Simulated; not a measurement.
TiSi: pressure against volume

TiSi, Cmmm, a = 3.601 Å, b = 4.143 Å, c = 3.789 Å. The structure is a COD entry; whether it is the stable form wasn't checked. The program: PBEsol, PAW, 420 eV, Γ-centred 10×6×10 mesh on 8 atoms, Gaussian smearing 0.10 eV; no spin polarisation. Shape and atoms are relaxed at each volume; pressure is positive in compression.

| V (Å³/atom) | P (GPa) |
| --- | --- |
| 12.436 | 23.32 |
| 12.860 | ? |
| 13.284 | 9.83 |
| 13.708 | 4.48 |
| 14.132 | 0.00 |
| 14.556 | -3.83 |
| 14.980 | -7.13 |
| 15.545 | -10.73 |

Question: Take V0 = 14.132 Å³/atom, fit the third-order Birch–Murnaghan form to the other rows, and predict the missing pressure.

Answer: With the Eulerian strain f = ½[(V0/V)^(2/3) − 1] and y = P/[3f(1 + 2f)^(5/2)], the form is the line y = B0 + 1.5 B0 (B0′ − 4) f. Rows (f, y): 0.04448, 141.2; 0.02106, 140.3; 0.01026, 138.3; -0.00976, 137.4; -0.01905, 137.5; -0.03078, 136.2. Means f = 0.002702, y = 138.48; Σ(Δf)² = 0.003889, ΣΔfΔy = 0.2568; the slope is their ratio. y = 138.3 + 66.03 f GPa, so B0 = 138.3 GPa and B0′ = 4 + 2 × (66.03)/(3 × 138.3) = 4.32. At V = 12.860, f = 0.03245, y = 140.44 and P = 16.00 GPa. The run gave 15.95 GPa, so the fit is 0.05 GPa too high, a small miss on the scale of the series.

Cost: 7 of the runs behind this (PBEsol fixed-volume relaxation; inputs of 8 atoms) took 42 to 63 s of wall time each (median 52 s), on 2 threads of Intel Xeon 6975P-C (Granite Rapids). Launch command: `dft run input.yaml --threads 2 --pin off --max-ram 5120MiB --backend cpu --events-out ev --progress --plain --runs-dir out`. The hosts were shared, and the program was a development build.
